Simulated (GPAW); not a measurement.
# Pd (Fm-3m) in GPAW: notebook

Aim: see how the results for Pd move with the level of theory and the settings. Levels: r2SCAN, PW91, PBE, vdW-DF2, PBEsol+D3(BJ). Tasks: equation of state, band structure.

Everything below comes from runs of GPAW 26.7.0. Logs are shortened: lines on timing, memory, paths and dates and some standing lists are left out, and cuts for length are marked. The log counts tension as positive stress, the text compression.

## Step 1: The structure

Symmetry: Fm-3m, No. 225, cubic system. The conventional cell has a = 3.893 Å, b = 3.893 Å, c = 3.893 Å, α = 90.00°, β = 90.00°, γ = 90.00°. Pd (site symmetry m-3m) is surrounded by 12 Pd at 2.75 Å.

## Step 2: Equation of state, r2SCAN

Input file run.py:

```python
from ase import Atoms
from ase.eos import EquationOfState
from ase.io import Trajectory
from ase.units import GPa
from gpaw import GPAW, PW

atoms = Atoms(['Pd'],
              cell=[[0.0, 1.9465, 1.9465],
                    [1.9465, 0.0, 1.9465],
                    [1.9465, 1.9465, 0.0]],
              scaled_positions=[[0.0, 0.0, 0.0]],
              pbc=True)

traj = Trajectory('eos.traj', 'w')
volumes, energies = [], []
for x in [0.94, 0.96, 0.98, 1.0, 1.02, 1.04, 1.06]:
    a = atoms.copy()
    a.set_cell(atoms.cell * x**(1 / 3), scale_atoms=True)
    calc = GPAW(mode=PW(600),
                xc='MGGA_X_R2SCAN+MGGA_C_R2SCAN',
                kpts={'size': (9, 9, 9), 'gamma': True},
                occupations={'name': 'fermi-dirac', 'width': 0.05},
                nbands=17,
                convergence={'density': 1e-05, 'energy': 1e-05},
                maxiter=150,
                txt=f'eos-{x:.2f}.txt')
    a.calc = calc
    energies.append(a.get_potential_energy(force_consistent=True))
    volumes.append(a.get_volume())
    p = -a.get_stress()[:3].mean() / GPa
    calc.write(f'eos-{x:.2f}.gpw')
    traj.write(a)
    print(f'{x:.2f} {volumes[-1]:10.4f} A^3 {energies[-1]:14.6f} eV {p:9.3f} GPa', flush=True)

v0, e0, B = EquationOfState(volumes, energies, eos='birchmurnaghan').fit()
print(f'V0 = {v0:.4f} A^3, E0 = {e0:.6f} eV, B0 = {B / GPa:.2f} GPa')
```

Potentials or basis: GPAW PAW data sets (gpaw-data 1.2.1), pw.

The run is started by

```
> OMP_NUM_THREADS=1 python run.py
```

What it wrote:

```text
__  _  _
 | _ |_)|_||  |
 |__||  | ||/\| - 26.7.0

Input parameters:
  mode=PW(ecut=600.0),
  convergence={'density': 1e-05, 'energy': 1e-05},
  kpts=MonkhorstPack(size=(9, 9, 9), gamma=True),
  maxiter=150,
  nbands=17,
  occupations=Occupations(name='fermi-dirac', width=0.05),
  xc=XC(name='MGGA_X_R2SCAN+MGGA_C_R2SCAN')

Diagonalizing LCAO Hamiltonian
Converting LCAO to pw mode

       Pd

Atoms  # Å, Bohr magnetons
|   | symbol |        x |        y |        z |    initial magnetic moments |
|---|--------|----------|----------|----------|-----------------------------|
| 0 |     Pd | 0.000000 | 0.000000 | 0.000000 | ( 0.0000,  0.0000,  0.0000) |

Unit cell  # Å
| periodic |        x |        y |        z |  lengths |    angles |
|----------|----------|----------|----------|----------|-----------|
|      yes | 0.000000 | 1.920193 | 1.920193 | 2.715563 | 60.000000 |
|      yes | 1.920193 | 0.000000 | 1.920193 | 2.715563 | 60.000000 |
|      yes | 1.920193 | 1.920193 | 0.000000 | 2.715563 | 60.000000 |

Number of symmetries: 48
Symmetry operations  # r_c * U_cc + t_c -> r_c
|    | kind |            matrix            |
|----|------|------------------------------|
|  0 |  σ   |  1, 0, 0,  1, 0,-1,  1,-1, 0 |
|  1 |  C2  |  1, 0, 0,  1,-1, 0,  1, 0,-1 |
|  2 |  E   |  1, 0, 0,  0, 1, 0,  0, 0, 1 |
|  3 |  σ   |  1, 0, 0,  0, 0, 1,  0, 1, 0 |
|  4 |  C4  |  1, 0,-1,  1, 0, 0,  1,-1, 0 |
|  5 |  S6  |  1, 0,-1,  1,-1, 0,  1, 0, 0 |
|  6 |  σ   |  1, 0,-1,  0, 1,-1,  0, 0,-1 |
|  7 |  C3  |  1, 0,-1,  0, 0,-1,  0, 1,-1 |
|  8 |  S6  |  1,-1, 0,  1, 0, 0,  1, 0,-1 |
|  9 |  C4  |  1,-1, 0,  1, 0,-1,  1, 0, 0 |
| 10 |  C3  |  1,-1, 0,  0,-1, 1,  0,-1, 0 |
| 11 |  σ   |  1,-1, 0,  0,-1, 0,  0,-1, 1 |
| 12 |  σ   |  0, 1, 0,  1, 0, 0,  0, 0, 1 |
| 13 |  C4  |  0, 1, 0,  0, 1,-1, -1, 1, 0 |
| 14 |  C3  |  0, 1, 0,  0, 0, 1,  1, 0, 0 |
| 15 |  S6  |  0, 1, 0, -1, 1, 0,  0, 1,-1 |
| 16 |  C2  |  0, 1,-1,  1, 0,-1,  0, 0,-1 |
| 17 |  σ   |  0, 1,-1,  0, 1, 0, -1, 1, 0 |
| 18 |  S4  |  0, 1,-1,  0, 0,-1,  1, 0,-1 |
| 19 |  C4  |  0, 1,-1, -1, 1, 0,  0, 1, 0 |
| 20 |  C3  |  0, 0, 1,  1, 0, 0,  0, 1, 0 |
| 21 |  σ   |  0, 0, 1,  0, 1, 0,  1, 0, 0 |
| 22 |  S6  |  0, 0, 1,  0,-1, 1, -1, 0, 1 |
| 23 |  C4  |  0, 0, 1, -1, 0, 1,  0,-1, 1 |
| 24 |  S4  |  0, 0,-1,  1, 0,-1,  0, 1,-1 |
| 25 |  C3  |  0, 0,-1,  0, 1,-1,  1, 0,-1 |
| 26 |  C2  |  0, 0,-1,  0,-1, 0, -1, 0, 0 |
| 27 |  S6  |  0, 0,-1, -1, 0, 0,  0,-1, 0 |
| 28 |  S4  |  0,-1, 1,  1,-1, 0,  0,-1, 0 |
| 29 |  C4  |  0,-1, 1,  0, 0, 1, -1, 0, 1 |
| 30 |  C2  |  0,-1, 1,  0,-1, 0,  1,-1, 0 |
| 31 |  σ   |  0,-1, 1, -1, 0, 1,  0, 0, 1 |
| 32 |  C3  |  0,-1, 0,  1,-1, 0,  0,-1, 1 |
| 33 |  S6  |  0,-1, 0,  0, 0,-1, -1, 0, 0 |
| 34 |  S4  |  0,-1, 0,  0,-1, 1,  1,-1, 0 |
| 35 |  C2  |  0,-1, 0, -1, 0, 0,  0, 0,-1 |
| 36 |  C2  | -1, 1, 0,  0, 1, 0,  0, 1,-1 |
| 37 |  S6  | -1, 1, 0,  0, 1,-1,  0, 1, 0 |
| 38 |  S4  | -1, 1, 0, -1, 0, 1, -1, 0, 0 |
| 39 |  C3  | -1, 1, 0, -1, 0, 0, -1, 0, 1 |
| 40 |  S6  | -1, 0, 1,  0, 0, 1,  0,-1, 1 |
| 41 |  C2  | -1, 0, 1,  0,-1, 1,  0, 0, 1 |
| 42 |  C3  | -1, 0, 1, -1, 1, 0, -1, 0, 0 |
| 43 |  S4  | -1, 0, 1, -1, 0, 0, -1, 1, 0 |
| 44 |  C2  | -1, 0, 0,  0, 0,-1,  0,-1, 0 |
| 45 |  i   | -1, 0, 0,  0,-1, 0,  0, 0,-1 |
| 46 |  σ   | -1, 0, 0, -1, 1, 0, -1, 0, 1 |
| 47 |  C2  | -1, 0, 0, -1, 0, 1, -1, 1, 0 |

BZ-sampling:
  Number of BZ points: 729
  Number of IBZ points: 35

  Monkhorst-Pack size: [9, 9, 9]
  Monkhorst-Pack shift: [0, 0, 0]

K-points  # in reciprocal-cell coordinates
|     |                                coordinates |     weight |
|-----|--------------------------------------------|------------|
|   0 | (  0.00000000,   0.00000000,   0.00000000) | 0.00137174 |
|   1 | (  0.11111111,   0.11111111,   0.00000000) | 0.00823045 |
|   2 | (  0.11111111,   0.11111111,   0.11111111) | 0.01097394 |
|   3 | (  0.22222222,   0.11111111,   0.11111111) | 0.01646091 |
|   4 | (  0.22222222,   0.22222222,   0.00000000) | 0.00823045 |
|   5 | (  0.22222222,   0.22222222,   0.11111111) | 0.03292181 |
|   6 | (  0.22222222,   0.22222222,   0.22222222) | 0.01097394 |
|   7 | (  0.33333333,   0.22222222,   0.11111111) | 0.03292181 |
|   8 | (  0.33333333,   0.22222222,   0.22222222) | 0.03292181 |
|   9 | (  0.33333333,   0.33333333,  -0.33333333) | 0.01646091 |
| ... |                                            |            |
|  34 | (  0.44444444,   0.44444444,   0.44444444) | 0.01097394 |

Plane wave coefficients: 495
Cutoff: 600.0 eV

Spin-components: 1 (collinear spins)
Bands:           17
Projectors:      6
Spin-degeneracy: 2
Datatype:        complex128

Parallelization:
  kpt:    1
  domain: 1
  band:   1

Density:
  Valence electrons: 16.0
  Components: 1
  Grid points: [16 16 16]
  Charge: 0.0  # |e|

Potential:
  Grid points: [16 16 16]

species:
  Pd:
    name:    Palladium
    Z:       46.0
    valence: 16
    core:    30
    charge:  0.0  # [|e|]
    compensation charges:
      type: gauss
      rc: 0.38  # [Å]
      lmax: 2
    cutoffs:
      filter: 2.38  # [Å]
      core: 2.28  # [Å]
    projectors
    | kind |    occ | energy [eV] | rcut [Å] |
    |------|--------|-------------|----------|
    |   5s |  0.000 |      -3.315 |    1.228 |
    |   4p |  6.000 |     -51.209 |    1.360 |
    |   5p |  0.000 |      -0.314 |    1.360 |
    |   4d | 10.000 |      -4.047 |    1.228 |
    |    s |        |      23.896 |    1.228 |
    |    d |        |      23.165 |    1.228 |

    Using partial waves for Pd as LCAO basis

Reference energy: -137227.490718  # eV

eigensolver:
  PPCG
  Converge bands: occupied
  niter=2

density mixing:
  MSR1-Mixer
  Pratt-step length: 0.05
  Maximum mixing coefficient: 0.75
  Old densities: 10
  SVD Regularization: 0.005
  Good broyden scale: 1.0
  Trust region scale: 1.0
  Backstep threshold: 4.0
  History deletion threshold: 6.0
  Fourier metric: weight=20.0, sigma=0.015

occupation numbers:
  Fermi-Dirac:
    width: 0.0500  # eV

poisson solver:
  ecut: 4800.0  # eV

xc functional:
  name: MGGA_X_R2SCAN+MGGA_C_R2SCAN with 2 nearest neighbor stencil

convergence criteria:
- Maximum integral of absolute [dens]ity change: 1e-05 electrons / valence electron
- Maximum [total energy] change in last 3 cyles: 1e-05 eV / valence electron
- Maximum integral of absolute [eigenst]ate change: 4e-08 eV^2 / valence electron
maximum number of iterations: 150

SCF iterations
|iter     | |      energy | eigst |  dens |
|---------|-|-------------|-------|-------|
|iter:   1| |  -21.552563 | +0.02 |       |
|iter:   2| |  -17.313474 | -1.36 | -0.99 |
|iter:   3| |  -17.044997 | -2.28 | -1.13 |
|iter:   4| |  -16.915166 | -2.05 | -1.34 |
|iter:   5| |  -16.920543 | -2.67 | -1.82 |
|iter:   6| |  -16.924911 | -2.72 | -2.22 |
|iter:   7| |  -16.924291 | -5.01 | -2.62 |
|iter:   8| |  -16.924274 | -5.60 | -3.23 |
|iter:   9| |  -16.924276c| -6.17 | -3.68 |
|iter:  10| |  -16.924276c| -8.02c| -4.98 |
|iter:  11| |  -16.924275c| -8.10c| -4.97 |
|iter:  12| |  -16.924275c| -8.29c| -5.34c|

Converged in 12 steps
Energy contributions relative to reference atoms: (reference = -137227.490718)

Energy contributions:
  Kinetic:           4.866093
  Coulomb:          -8.152532
  Zero:             -0.195138
  External:          0.000000
  Xc:              -13.434441
  Entropy:          -0.016515
  Spinorbit:         0.000000
  ----------------------------
  Free energy:     -16.932533
  Extrapolated:    -16.924275

dipole moment: (-11.362500, -11.362500, -11.362500)  # |e|*Ang

Fermi level: 9.922
Eigenvalues  # (at kpt = [0.000, 0.000, 0.000])
| band index |      eig [eV] | occ [0-2] |
|------------|---------------|-----------|
|          0 |       -41.269 |     2.000 |
|          1 |       -41.269 |     2.000 |
|          2 |       -41.269 |     2.000 |
|          3 |         2.505 |     2.000 |
|          4 |         6.835 |     2.000 |
|          5 |         6.835 |     2.000 |
[... 9 lines left out ...]
|         15 |        42.336 |     0.000 |
|         16 |        42.336 |     0.000 |

No gap
No difference between direct/indirect transitions

Stress tensor  # eV/Ang^3
|         x |         y |         z |
|-----------|-----------|-----------|
| -0.081334 | -0.000000 |  0.000000 |
| -0.000000 | -0.081334 | -0.000000 |
|  0.000000 | -0.000000 | -0.081334 |

# Writing to eos-0.96.gpw (mode='')
```

It took 2.1 min on 1 thread of AMD EPYC 7B13 (Zen 3), shared host; peak memory 0.53 GiB.

Results:

- Equilibrium volume: 15.02 Å³/atom (rough: see the caveat)
- Bulk modulus: 186 GPa (rough)

Energy against volume, from the lowest point:
```csv
volume (Å³/atom),energy (meV/atom)
13.865,62.04
14.160,32.85
14.455,13.57
14.750,2.97
15.045,0.00
15.340,3.69
15.635,13.21
```

Caveat: the PAW data sets were made with another functional, which shifts forces and pressure a little.

## Step 3: Band structure, PW91, spin-orbit coupling, no magnetisation

Input file run.py:

```python
import numpy as np
from ase.dft.bandgap import bandgap
from ase.io import read, write
from ase.units import GPa
from gpaw import GPAW, PW, setup_paths
from gpaw.spinorbit import soc_eigenstates

setup_paths.insert(0, '.')

atoms = read('POSCAR')

calc = GPAW(mode=PW(600),
            xc='GGA_X_PW91+GGA_C_PW91',
            kpts={'size': (9, 9, 9), 'gamma': True},
            occupations={'name': 'fermi-dirac', 'width': 0.05},
            nbands=17,
            convergence={'density': 1e-05, 'energy': 1e-05},
            maxiter=150,
            txt='gpaw.txt')
atoms.calc = calc
energy = atoms.get_potential_energy()
forces = atoms.get_forces()
stress = atoms.get_stress()
calc.write('gs.gpw')
write('result.traj', atoms)
print(f'Energy: {energy:.6f} eV')
print('Forces (eV/A):')
print(forces.round(4))
print('Stress (GPa):', (stress / GPa).round(3))
print('Fermi level:', round(calc.get_fermi_level(), 4), 'eV')
print(f'Gap: {bandgap(calc)[0]:.4f} eV, direct: {bandgap(calc, direct=True)[0]:.4f} eV')

path = atoms.cell.bandpath('GXWKGLUWLK,UX', npoints=80, eps=1e-4)
bs_calc = calc.fixed_density(kpts=path, symmetry='off', nbands=25,
                             convergence={'bands': 'CBM+6.0', 'eigenstates': 1e-6}, txt='bands.txt')
bs = bs_calc.band_structure()
bs.write('bs.json')
print(f'Gap on the path: {bandgap(bs_calc)[0]:.4f} eV')

soc = soc_eigenstates(bs_calc, theta=0, phi=0)
np.savetxt('soc_bands.dat', soc.eigenvalues(), fmt='%.4f')
mesh = soc_eigenstates('gs.gpw', theta=0, phi=0)
np.savetxt('soc_mesh.dat', mesh.eigenvalues(), fmt='%.4f')
print('Fermi level with spin-orbit coupling:', round(mesh.fermi_level, 4), 'eV')
```

Input file POSCAR:

```
Pd
1.0
    0.0000000000      1.9465000000      1.9465000000
    1.9465000000      0.0000000000      1.9465000000
    1.9465000000      1.9465000000      0.0000000000
Pd
1
Direct
    0.0000000000      0.0000000000      0.0000000000
```

Potentials or basis: PAW data sets generated in the run's folder for this functional, pw.

The run is started by

```
> gpaw-setup -f GGA_X_PW91+GGA_C_PW91 Pd
> OMP_NUM_THREADS=1 python run.py
```

Run time: 17 s. Hardware: 1 thread of AMD EPYC 7B13 (Zen 3), shared host; peak memory 0.2 GiB.

Results (log left out):

| Quantity | Value |
| --- | --- |
| Free energy | -3.9137 eV |
| Pressure | 6.9 GPa |
| Band gap along the path | none (metal or under the smearing width) |

Levels at the corners of the path, in eV from the Fermi level:
```csv
point,band 14,band 15,band 16,band 17,band 18
Γ,-2.65,-1.19,-1.19,-1.19,-1.19
X,0.18,0.48,0.48,3.40,3.40
W,-1.30,0.31,0.31,8.86,8.86
K,-0.95,-0.13,-0.13,7.18,7.18
Γ,-2.65,-1.19,-1.19,-1.19,-1.19
L,-0.11,0.09,0.09,1.08,1.08
U,-0.95,-0.13,-0.13,7.18,7.18
W,-1.30,0.31,0.31,8.86,8.86
L,-0.11,0.09,0.09,1.08,1.08
K,-0.95,-0.13,-0.13,7.18,7.18
U,-0.95,-0.13,-0.13,7.18,7.18
X,0.18,0.48,0.48,3.40,3.40
```

Caveat: spin-orbit coupling was added after a scalar SCF, so levels and gaps hold it while energy, forces, pressure and moments don't; this program's spin-orbit splittings come out too wide for heavy elements.

(Part 1 of 3 ends here.)
